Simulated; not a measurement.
WO$_{3}$: input, output and frames of a trajectory

Method: DFT PBE, scalar-relativistic, plane waves, PAW. Cutoff 420 eV, shifted (0.5, 0.5, 0.5 steps) 2×2×2 k-points, Fermi–Dirac smearing of 0.16 eV. The mesh is coarse. Spin–orbit coupling is left out, which can shift energies with elements as heavy as these. No spin polarisation.

16 atoms, starting at 1.06 times the perfect crystal's volume (space group P4/nmm, the cell as given, not relaxed at this level); constant energy, velocities drawn at 1800 K, fixed cell; 28 steps of 2 fs. The run is short and not equilibrated.

The calculation finished and met its thresholds.

The run took 81 s on 4 threads of Intel(R) Xeon(R) Platinum 8259CL CPU @ 2.50GHz (Skylake/Cascade Lake) (shared host), peak memory 0.75 GiB.

Command:
```bash
dft run input.yaml --threads 4 --pin off --max-ram 5120MiB --backend cpu --events-out ev --progress --plain --runs-dir out
```

Input:
```yaml
crystal:
  lattice:
    - [-5.4071087586, 0.0, 4.0119725337]
    - [0.0, 5.4071087586, -4.0119725337]
    - [0.0, -5.4071087586, -4.0119725337]
  atoms:
    - { symbol: W, position: [0.5, 0.7832, 0.7832] }
    - { symbol: W, position: [0.5, 0.2832, 0.2832] }
    - { symbol: W, position: [0.0, 0.7168, 0.2168] }
    - { symbol: W, position: [0.0, 0.2168, 0.7168] }
    - { symbol: O, position: [0.75, 0.75, 0.0] }
    - { symbol: O, position: [0.75, 0.25, 0.5] }
    - { symbol: O, position: [0.25, 0.5, 0.75] }
    - { symbol: O, position: [0.25, 0.0, 0.25] }
    - { symbol: O, position: [0.25, 0.25, 0.0] }
    - { symbol: O, position: [0.25, 0.75, 0.5] }
    - { symbol: O, position: [0.75, 0.5, 0.25] }
    - { symbol: O, position: [0.75, 0.0, 0.75] }
    - { symbol: O, position: [0.5, 0.003, 0.003] }
    - { symbol: O, position: [0.5, 0.503, 0.503] }
    - { symbol: O, position: [0.0, 0.497, 0.997] }
    - { symbol: O, position: [0.0, 0.997, 0.497] }
basis:
  ecutwfc: 420
kpoints:
  mp_grid: { grid: [2, 2, 2], shift: [0.5, 0.5, 0.5] }
hamiltonian:
  xc: pbe
scf:
  occupations: { method: fermi_dirac, width: 0.1551 }
  lower_state_search: "off"
  convergence: { dr2_threshold: 1.0e-07 }
output:
  forces: true
  stress: true
md:
  timestep: 2.0
  n_steps: 28
  ensemble: nve
  temperature: 1800.0
  initial_velocities: maxwell_boltzmann
  seed: 11788
```

Output (its end):
```
...
SCF converged after 9 iterations
Free energy (F): -48351.645214 eV
Harris-Foulkes:  -48351.645214 eV  (|F-HF|=2.31e-9)
Internal energy: -48351.642308 eV  (E = F + TS)
E sigma→0 (E₀):  -48351.643761 eV
Entropy (-TS):   -0.002907 eV (-0.182 meV/atom)
Fermi energy:    6.401626 eV
--- Per-component energies (eV) ---
  E_band       = -1479.328922
  E_kinetic    = 3868.091058
  E_local      = -11101.238033  (includes V_loc(G=0)·N_el)
  E_nonlocal   = 569.544774
  E_hartree    = 4083.828399
  E_xc         = -1936.735205
  E_vxc        = -2061.878294  (∫ρ·V_xc dr)
  E_paw        = -36141.909968  (= ΣΔE_a)
  E_vpaw       = -921.533582  (= ΣTr[D̂ρ^β])
  E_aug_tail   = 0.029319  (compensation charges beyond the density's cutoff)
  E_ewald      = -7693.252650
  E_smearing   = -0.002907  (= −TS)
  E_closure    = 0.000000  (closes the sum)
  Σ components = -48351.645214   (vs F -48351.645214, Δ=0.00e0)
--- Forces (eV/Å), atoms counted from 1 ---
  atom   1  W     -0.52276407    -0.67251779     0.40259749
  atom   2  W      0.55632939    -0.90241023    -1.12390523
  atom   3  W     -2.46853850    -1.05928698    -0.47214544
  atom   4  W     -0.32469618    -1.96934853     2.56024211
  atom   5  O      0.80668782     1.21021776    -0.01250236
  atom   6  O     -2.15142398    -1.10092159     0.81477550
  atom   7  O      0.03952955     1.20628697    -0.03069536
  atom   8  O      1.98704954    -1.84118986    -0.01594064
  atom   9  O      2.11229555     2.78072296     0.89245992
  atom  10  O      1.91374347     0.92733710    -0.04893456
  atom  11  O      0.01190570    -0.77190093     0.02037981
  atom  12  O     -0.58485082     0.76047482    -0.07625343
  atom  13  O      0.26220956     0.27520548     1.71663106
  atom  14  O     -0.86863720    -0.57540507    -1.42437215
  atom  15  O     -0.83659894     0.28710516    -1.08185344
  atom  16  O      0.06780042     1.44569929    -2.12056314
  max |Σ_I F_I| component: 7.99e-5 eV/Å
--- Stress (GPa, compression-positive) ---
        0.189152       4.717913      -0.466663
        4.717913       0.982730       1.397441
       -0.466663       1.397441      -5.439638
  P = ⅓ Tr σ = -1.4226 GPa (-14.226 kbar)
--- MD trajectory: 28 steps, t = 0.0 → 56.0 fs ---
  final state: T = 953.2 K   F+E_penalty+E_count = -48351.64521441 eV   E_kin = 1.848074 eV
  conserved energy: peak-to-peak 1.776e-2 eV (1.110e-3 eV/atom) over 56.0 fs
```

Frames along the run (Å, eV/Å; dE is the potential energy from the first frame):

```xyz
16
Lattice="-5.407 0.000 4.012 0.000 5.407 -4.012 0.000 -5.407 -4.012" Properties=species:S:1:pos:R:3:forces:R:3 pbc="T T T" time_fs=0.00 dE_eV=0.0000 T_K=1800
W    -2.704    0.000   -4.278    0.000    0.000   -0.157
W    -2.704    0.000   -0.266    0.000    0.000   -0.157
W     0.000    2.704   -3.746    0.000    0.000    0.157
W     0.000   -2.704   -3.746    0.000    0.000    0.157
O    -4.055    4.055    0.000    0.000    0.000    0.000
O    -4.055   -1.352    0.000    0.000    0.000    0.000
O    -1.352   -1.352   -4.012    0.000    0.000    0.000
O    -1.352   -1.352    0.000    0.000    0.000    0.000
O    -1.352    1.352    0.000    0.000    0.000    0.000
O    -1.352    1.352   -4.012    0.000    0.000    0.000
O    -4.055    1.352    0.000    0.000    0.000    0.000
O    -4.055   -4.055    0.000    0.000    0.000    0.000
O    -2.704    0.000    1.982    0.000    0.000    0.460
O    -2.704    0.000   -2.030    0.000    0.000    0.460
O     0.000   -2.704   -5.994    0.000    0.000   -0.460
O     0.000    2.704   -5.994    0.000    0.000   -0.460
16
Lattice="-5.407 0.000 4.012 0.000 5.407 -4.012 0.000 -5.407 -4.012" Properties=species:S:1:pos:R:3:forces:R:3 pbc="T T T" time_fs=4.00 dE_eV=0.3767 T_K=1610
W    -2.721    0.009   -4.286    0.703   -0.168    0.975
W    -2.691    0.010   -0.261   -0.873    0.052   -0.526
W     0.013    2.707   -3.735    0.178   -0.160    1.431
W    -0.004   -2.715   -3.761    0.253    1.251    0.584
O    -4.078    4.059   -0.018    0.100   -0.317    0.049
O    -4.153   -1.374    0.024    1.838    1.152   -0.197
O    -1.378   -1.358   -4.021   -0.379   -0.085    0.006
O    -1.294   -1.421    0.043   -1.639    1.299   -0.259
O    -1.362    1.350    0.012   -0.922   -1.308   -0.353
O    -1.327    1.329   -4.031    0.034    0.079    0.263
O    -4.044    1.316    0.007    0.644   -0.554   -0.165
O    -4.064   -4.059   -0.024    0.128   -0.314    0.211
O    -2.712    0.021    2.005    0.007   -0.199   -1.230
O    -2.776   -0.058   -2.041    0.472    0.122    1.709
O     0.071   -2.685   -5.928   -0.288   -0.319   -2.345
O     0.039    2.749   -6.002   -0.255   -0.532   -0.152
16
Lattice="-5.407 0.000 4.012 0.000 5.407 -4.012 0.000 -5.407 -4.012" Properties=species:S:1:pos:R:3:forces:R:3 pbc="T T T" time_fs=8.00 dE_eV=1.0743 T_K=1254
W    -2.738    0.018   -4.293    1.424   -0.434    1.814
W    -2.680    0.020   -0.256   -1.689    0.086   -0.671
W     0.025    2.711   -3.724    0.769   -0.787    1.829
W    -0.008   -2.725   -3.776    0.168    2.012    1.081
O    -4.099    4.060   -0.035    0.300   -0.440    0.077
O    -4.234   -1.385    0.047    2.984    1.873   -0.353
O    -1.408   -1.364   -4.031   -0.600   -0.238    0.001
O    -1.251   -1.479    0.084   -2.956    2.335   -0.405
O    -1.380    1.337    0.020   -1.064   -1.786   -0.577
O    -1.302    1.306   -4.048   -0.033    0.117    0.449
O    -4.027    1.275    0.013    0.777   -0.601   -0.226
O    -4.071   -4.065   -0.047    0.119   -0.424    0.438
O    -2.721    0.041    2.018    0.023   -0.358   -2.306
O    -2.843   -0.114   -2.037    0.906    0.286    2.096
O     0.139   -2.670   -5.884   -0.590   -0.585   -3.299
O     0.075    2.789   -6.011   -0.538   -1.055    0.052
16
Lattice="-5.407 0.000 4.012 0.000 5.407 -4.012 0.000 -5.407 -4.012" Properties=species:S:1:pos:R:3:forces:R:3 pbc="T T T" time_fs=12.00 dE_eV=1.5569 T_K=1005
W    -2.753    0.026   -4.299    2.165   -0.782    1.625
W    -2.669    0.030   -0.252   -2.331   -0.852   -0.485
W     0.039    2.714   -3.711    1.069   -1.264    1.558
W    -0.011   -2.734   -3.790    0.123    2.750    1.574
O    -4.117    4.057   -0.052    0.519   -0.375    0.077
O    -4.286   -1.378    0.066    3.081    1.703   -0.442
O    -1.444   -1.373   -4.040   -0.538   -0.499   -0.006
O    -1.236   -1.514    0.122   -3.434    2.605   -0.408
O    -1.408    1.307    0.023   -0.016   -0.995   -0.618
O    -1.278    1.285   -4.061   -0.219    0.103    0.559
O    -4.003    1.228    0.017    0.072    0.177   -0.135
O    -4.077   -4.076   -0.065   -0.098   -0.262    0.637
O    -2.730    0.057    2.008    0.030   -0.476   -1.977
O    -2.902   -0.168   -2.013    1.221    0.434    1.468
O     0.201   -2.660   -5.871   -0.820   -0.760   -3.378
O     0.106    2.819   -6.020   -0.823   -1.506   -0.050
16
Lattice="-5.407 0.000 4.012 0.000 5.407 -4.012 0.000 -5.407 -4.012" Properties=species:S:1:pos:R:3:forces:R:3 pbc="T T T" time_fs=18.00 dE_eV=1.9716 T_K=789
W    -2.773    0.038   -4.305    3.220   -1.261   -0.068
W    -2.658    0.042   -0.246   -2.946   -4.127    0.134
W     0.060    2.717   -3.689   -0.172   -0.775   -0.037
W    -0.016   -2.742   -3.808    0.545    4.289    2.265
O    -4.135    4.047   -0.076    0.655   -0.111    0.030
O    -4.312   -1.342    0.086    1.634   -0.098   -0.523
O    -1.506   -1.397   -4.054   -0.022   -0.875   -0.024
O    -1.273   -1.523    0.171   -1.960    1.195   -0.217
O    -1.444    1.251    0.016    2.979    1.851   -0.421
O    -1.246    1.255   -4.069   -0.661    0.020    0.608
O    -3.970    1.167    0.021   -2.023    2.386    0.197
O    -4.090   -4.095   -0.080   -0.558    0.225    0.761
O    -2.742    0.072    1.964    0.002   -0.546    0.384
O    -2.968   -0.241   -1.955    1.373    0.526   -0.660
O     0.279   -2.659   -5.910   -0.900   -0.801   -1.823
O     0.137    2.836   -6.036   -1.166   -1.898   -0.606
16
Lattice="-5.407 0.000 4.012 0.000 5.407 -4.012 0.000 -5.407 -4.012" Properties=species:S:1:pos:R:3:forces:R:3 pbc="T T T" time_fs=22.00 dE_eV=2.2094 T_K=669
W    -2.783    0.044   -4.309    3.742   -1.427   -1.014
W    -2.653    0.047   -0.242   -2.973   -5.346    0.592
W     0.074    2.718   -3.674   -1.408   -0.324   -2.058
W    -0.019   -2.744   -3.818    0.752    5.009    2.624
O    -4.139    4.038   -0.092    0.525    0.058   -0.011
O    -4.308   -1.316    0.094    0.662   -1.170   -0.585
O    -1.548   -1.422   -4.063    0.370   -0.890   -0.048
O    -1.324   -1.512    0.200   -0.568    0.095   -0.144
O    -1.437    1.231    0.007    3.849    2.836   -0.421
O    -1.232    1.235   -4.068   -1.007   -0.035    0.593
O    -3.970    1.151    0.026   -2.661    3.270    0.275
O    -4.104   -4.106   -0.082   -0.602    0.381    0.692
O    -2.750    0.075    1.936   -0.027   -0.473    1.740
O    -2.995   -0.283   -1.920    1.340    0.567   -1.754
O     0.321   -2.668   -5.961   -0.717   -0.669    0.342
O     0.144    2.825   -6.052   -1.278   -1.881   -0.824
16
Lattice="-5.407 0.000 4.012 0.000 5.407 -4.012 0.000 -5.407 -4.012" Properties=species:S:1:pos:R:3:forces:R:3 pbc="T T T" time_fs=26.00 dE_eV=2.1622 T_K=692
W    -2.790    0.049   -4.314    3.998   -1.406   -1.288
W    -2.651    0.047   -0.237   -2.565   -4.472    0.908
W     0.088    2.718   -3.661   -2.240   -0.245   -4.496
W    -0.021   -2.741   -3.826    0.682    5.168    2.636
O    -4.138    4.029   -0.107    0.195    0.141   -0.016
O    -4.296   -1.301    0.096    0.276   -1.426   -0.612
O    -1.587   -1.456   -4.074    0.638   -0.627   -0.078
O    -1.381   -1.500    0.228    0.295   -0.387   -0.204
O    -1.393    1.237   -0.007    2.487    1.802   -0.681
O    -1.228    1.215   -4.061   -1.320   -0.041    0.558
O    -3.994    1.167    0.033   -1.859    2.897    0.072
O    -4.124   -4.113   -0.076   -0.228    0.212    0.532
O    -2.759    0.075    1.923   -0.045   -0.291    2.140
O    -3.010   -0.320   -1.903    1.351    0.747   -1.794
O     0.355   -2.683   -6.007   -0.401   -0.447    2.867
O     0.139    2.796   -6.077   -1.262   -1.625   -0.544
16
Lattice="-5.407 0.000 4.012 0.000 5.407 -4.012 0.000 -5.407 -4.012" Properties=species:S:1:pos:R:3:forces:R:3 pbc="T T T" time_fs=30.00 dE_eV=1.9762 T_K=786
W    -2.793    0.053   -4.320    3.940   -1.211   -0.785
W    -2.651    0.044   -0.232   -2.014   -3.012    0.828
W     0.099    2.719   -3.652   -2.435   -0.368   -5.716
W    -0.023   -2.734   -3.832    0.484    4.968    2.064
O    -4.135    4.022   -0.123   -0.291    0.102    0.044
O    -4.282   -1.299    0.092    0.435   -0.883   -0.537
O    -1.620   -1.496   -4.084    0.778   -0.194   -0.095
O    -1.435   -1.491    0.254    0.591   -0.272   -0.378
O    -1.327    1.260   -0.028   -0.118   -0.335   -0.981
O    -1.237    1.195   -4.048   -1.495    0.037    0.507
O    -4.035    1.209    0.041   -0.363    1.722   -0.275
O    -4.145   -4.119   -0.066    0.476   -0.213    0.354
O    -2.768    0.071    1.931   -0.047   -0.044    1.480
O    -3.011   -0.349   -1.902    1.426    1.075   -0.964
O     0.386   -2.703   -6.027   -0.243   -0.185    4.081
O     0.121    2.752   -6.106   -1.123   -1.188    0.372
16
Lattice="-5.407 0.000 4.012 0.000 5.407 -4.012 0.000 -5.407 -4.012" Properties=species:S:1:pos:R:3:forces:R:3 pbc="T T T" time_fs=34.00 dE_eV=1.8733 T_K=840
W    -2.793    0.056   -4.326    3.586   -0.930    0.406
W    -2.652    0.038   -0.226   -1.429   -2.330    0.398
W     0.108    2.719   -3.648   -2.077   -0.407   -4.468
W    -0.024   -2.722   -3.836    0.288    4.629    1.083
O    -4.135    4.016   -0.138   -0.782    0.003    0.149
O    -4.263   -1.305    0.083    0.752   -0.010   -0.311
O    -1.645   -1.538   -4.096    0.896    0.187   -0.070
O    -1.483   -1.485    0.277    0.609    0.082   -0.585
O    -1.262    1.280   -0.058   -2.435   -2.217   -1.149
O    -1.259    1.175   -4.031   -1.433    0.191    0.438
O    -4.081    1.268    0.046    0.873    0.422   -0.582
O    -4.162   -4.126   -0.052    1.165   -0.617    0.247
O    -2.777    0.067    1.953   -0.041    0.192    0.038
O    -2.999   -0.368   -1.910    1.453    1.396    0.039
O     0.414   -2.724   -6.009   -0.507    0.107    2.794
O     0.093    2.696   -6.132   -0.918   -0.697    1.574
16
Lattice="-5.407 0.000 4.012 0.000 5.407 -4.012 0.000 -5.407 -4.012" Properties=species:S:1:pos:R:3:forces:R:3 pbc="T T T" time_fs=38.00 dE_eV=1.8306 T_K=863
W    -2.790    0.058   -4.332    2.976   -0.711    1.835
W    -2.655    0.030   -0.220   -0.651   -2.262   -0.079
W     0.116    2.718   -3.647   -1.729   -0.177   -2.001
W    -0.025   -2.707   -3.839   -0.016    4.006    0.381
O    -4.143    4.010   -0.152   -1.069   -0.017    0.248
O    -4.238   -1.312    0.071    0.721    0.546    0.048
O    -1.661   -1.578   -4.109    1.104    0.349    0.003
O    -1.526   -1.478    0.294    0.626    0.308   -0.721
O    -1.219    1.279   -0.099   -3.539   -2.982   -1.117
O    -1.296    1.157   -4.009   -1.065    0.395    0.367
O    -4.118    1.332    0.045    1.616   -0.764   -0.784
O    -4.169   -4.139   -0.035    1.451   -0.712    0.255
O    -2.787    0.065    1.974   -0.039    0.359   -1.546
O    -2.973   -0.374   -1.918    1.323    1.541    0.642
O     0.437   -2.745   -5.965   -0.970    0.380    0.300
O     0.056    2.633   -6.142   -0.739   -0.260    2.170
16
Lattice="-5.407 0.000 4.012 0.000 5.407 -4.012 0.000 -5.407 -4.012" Properties=species:S:1:pos:R:3:forces:R:3 pbc="T T T" time_fs=44.00 dE_eV=1.5798 T_K=991
W    -2.782    0.061   -4.338    1.641   -0.774    2.619
W    -2.660    0.015   -0.210    0.656   -1.990   -0.424
W     0.124    2.718   -3.648   -2.094    0.442    0.480
W    -0.027   -2.678   -3.842   -0.636    2.275    0.720
O    -4.173    4.001   -0.168   -0.842    0.320    0.278
O    -4.189   -1.313    0.055   -0.503    0.073    0.640
O    -1.665   -1.632   -4.127    1.511    0.275    0.152
O    -1.578   -1.462    0.306    1.015   -0.068   -0.655
O    -1.217    1.227   -0.179   -2.648   -1.671   -0.557
O    -1.367    1.138   -3.970    0.085    0.807    0.309
O    -4.143    1.410    0.030    2.059   -2.111   -0.845
O    -4.153   -4.171   -0.006    0.914   -0.201    0.354
O    -2.802    0.068    1.977   -0.026    0.468   -2.186
O    -2.911   -0.355   -1.919    0.778    1.256    0.317
O     0.453   -2.768   -5.898   -1.353    0.549   -2.093
O    -0.012    2.535   -6.122   -0.557    0.350    0.892
16
Lattice="-5.407 0.000 4.012 0.000 5.407 -4.012 0.000 -5.407 -4.012" Properties=species:S:1:pos:R:3:forces:R:3 pbc="T T T" time_fs=48.00 dE_eV=1.4439 T_K=1060
W    -2.774    0.061   -4.340    0.626   -1.015    1.810
W    -2.663    0.002   -0.204    1.060   -1.477   -0.453
W     0.128    2.718   -3.649   -2.508    0.347    0.860
W    -0.028   -2.656   -3.844   -0.776    1.000    1.397
O    -4.204    3.999   -0.176   -0.307    0.747    0.196
O    -4.160   -1.312    0.051   -1.712   -0.781    0.896
O    -1.650   -1.665   -4.137    1.555    0.283    0.212
O    -1.601   -1.452    0.306    1.519   -0.797   -0.435
O    -1.249    1.169   -0.240   -1.036    0.054    0.005
O    -1.416    1.134   -3.940    1.039    1.103    0.295
O    -4.136    1.439    0.010    1.765   -2.245   -0.670
O    -4.130   -4.195    0.018    0.252    0.280    0.332
O    -2.813    0.076    1.954    0.028    0.469   -1.000
O    -2.859   -0.327   -1.915    0.242    0.746   -0.536
O     0.448   -2.777   -5.876   -1.343    0.503   -2.348
O    -0.065    2.474   -6.096   -0.405    0.783   -0.561
16
Lattice="-5.407 0.000 4.012 0.000 5.407 -4.012 0.000 -5.407 -4.012" Properties=species:S:1:pos:R:3:forces:R:3 pbc="T T T" time_fs=52.00 dE_eV=1.5099 T_K=1027
W    -2.766    0.061   -4.340   -0.168   -1.084    0.806
W    -2.665   -0.011   -0.199    0.852   -1.075   -0.602
W     0.129    2.718   -3.649   -2.614   -0.341    0.471
W    -0.031   -2.634   -3.845   -0.599   -0.274    2.027
O    -4.238    4.003   -0.181    0.322    1.132    0.070
O    -4.148   -1.319    0.056   -2.488   -1.389    0.952
O    -1.621   -1.695   -4.146    1.120    0.558    0.169
O    -1.609   -1.450    0.303    1.956   -1.549   -0.174
O    -1.291    1.113   -0.301    0.796    1.751    0.503
O    -1.454    1.141   -3.907    1.745    1.209    0.210
O    -4.112    1.446   -0.017    0.953   -1.637   -0.338
O    -4.105   -4.217    0.045   -0.309    0.628    0.182
O    -2.823    0.088    1.921    0.129    0.409    0.604
O    -2.805   -0.291   -1.917   -0.339    0.090   -1.318
O     0.430   -2.782   -5.876   -1.165    0.401   -1.919
O    -0.121    2.420   -6.074   -0.191    1.172   -1.643
16
Lattice="-5.407 0.000 4.012 0.000 5.407 -4.012 0.000 -5.407 -4.012" Properties=species:S:1:pos:R:3:forces:R:3 pbc="T T T" time_fs=56.00 dE_eV=1.6547 T_K=953
W    -2.758    0.060   -4.339   -0.523   -0.673    0.403
W    -2.666   -0.026   -0.194    0.556   -0.902   -1.124
W     0.129    2.718   -3.649   -2.469   -1.059   -0.472
W    -0.034   -2.611   -3.844   -0.325   -1.969    2.560
O    -4.268    4.019   -0.186    0.807    1.210   -0.013
O    -4.159   -1.338    0.070   -2.151   -1.101    0.815
O    -1.581   -1.719   -4.153    0.040    1.206   -0.031
O    -1.599   -1.462    0.297    1.987   -1.841   -0.016
O    -1.326    1.073   -0.358    2.112    2.781    0.892
O    -1.476    1.160   -3.873    1.914    0.927   -0.049
O    -4.079    1.438   -0.047    0.012   -0.772    0.020
O    -4.083   -4.233    0.073   -0.585    0.760   -0.076
O    -2.832    0.104    1.893    0.262    0.275    1.717
O    -2.754   -0.255   -1.931   -0.869   -0.575   -1.424
O     0.401   -2.782   -5.894   -0.837    0.287   -1.082
O    -0.180    2.377   -6.069    0.068    1.446   -2.121
```